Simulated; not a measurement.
PtSeS (P3m1) from a database of computed structures, relaxed with r2SCAN+rVV10, was run in a plane-wave code under altered settings. All numbers are computed, without spin polarisation but where a row says otherwise.

```
CELL_PARAMETERS angstrom
3.64192 0.00000 0.00000
-1.82096 3.15399 0.00000
0.00000 0.00000 5.17210
ATOMIC_POSITIONS crystal
Pt 0.33333 0.66667 0.00794
Se 0.00000 0.00000 0.75170
S 0.66667 0.33333 0.24036
```

The base run's other keys:
```yaml
kpoints:
  mp_grid: { grid: [6, 6, 2] }
hamiltonian:
  xc: hse06
scf:
  occupations: { method: fixed }
  n_extra_bands: 4
```

It takes 25 iterations with 1145 plane waves at 420 eV and 14 k points, and leaves a mean stress of -0.71 GPa. The gap over this mesh is 0.595 eV. It ran on 4 threads of Arm Neoverse N1 (shared host).

Outcomes, with energy and stress as changes against the base:
```csv
setting,outcome,ΔF (meV/atom),Δ mean stress (GPa),gap on the mesh (eV),iterations,wall time
"PBE hybrid, exx coeff 0.2, omega 0.2078 1/Å",converged,–,+0.9,0.496,20,26 s
"PBE hybrid, exx coeff 0.1, omega 0.5 1/Å",converged,–,+3.2,0.216,17,27 s
"PBE hybrid, exx coeff 0.35, omega 0.2078 1/Å",converged,–,-1.7,0.811,27,34 s
"PBE hybrid, exx coeff -0.2, omega 0.2078 1/Å",refused,–,–,–,–,0.04 s
scf.convergence.dr2_threshold: 0.0001,"converged, warned",0.0,0.0,0.595,25,31 s
```
A dash marks a value that wasn't obtained or can't be compared. Stress is positive in compression. The base took 31 s. The base's mesh is coarse for a hybrid, so its own values aren't converged.

- PBE hybrid, exx coeff 0.2, omega 0.2078 1/Å. That is 20 % exact exchange, screened with ω = 0.2078 1/Å, against HSE06's 25 % screened at 0.208 1/Å. The mean stress moves by +0.9 GPa and the gap on the mesh by -0.099 eV (to 0.496). Totals of different functionals aren't comparable. The program warns that on this mesh the truncation of the exchange isn't bounded, so part of the change can be an error of the mesh.
- PBE hybrid, exx coeff 0.1, omega 0.5 1/Å. That is 10 % exact exchange, screened with ω = 0.5 1/Å, against HSE06's 25 % screened at 0.208 1/Å. The mean stress moves by +3.2 GPa and the gap on the mesh by -0.379 eV (to 0.216). Totals of different functionals aren't comparable.
- PBE hybrid, exx coeff 0.35, omega 0.2078 1/Å. That is 35 % exact exchange, screened with ω = 0.2078 1/Å, against HSE06's 25 % screened at 0.208 1/Å. The mean stress moves by -1.7 GPa and the gap on the mesh by +0.216 eV (to 0.811). Totals of different functionals aren't comparable. The program warns that on this mesh the truncation of the exchange isn't bounded, so part of the change can be an error of the mesh.
- PBE hybrid, exx coeff -0.2, omega 0.2078 1/Å. It is rejected at once. Error: invalid value for `hamiltonian.xc.exx.coeff`: must be finite and in (0, 1]; got -0.2
- scf.convergence.dr2_threshold: 0.0001. It converges in 25 iterations, as the base does. Even so loose a threshold leaves the results unchanged here, which can't be counted on. Warned: force scf threshold loose.

Within 1 meV an atom, 0.1 GPa and 0.005 eV of the base stay: scf.convergence.dr2_threshold: 0.0001.

No spin-orbit coupling is included; it can move band edges with weight on the heavy atoms by tenths of an eV.

The meshes of the hybrids are coarse, so their gaps aren't converged to the digits shown.
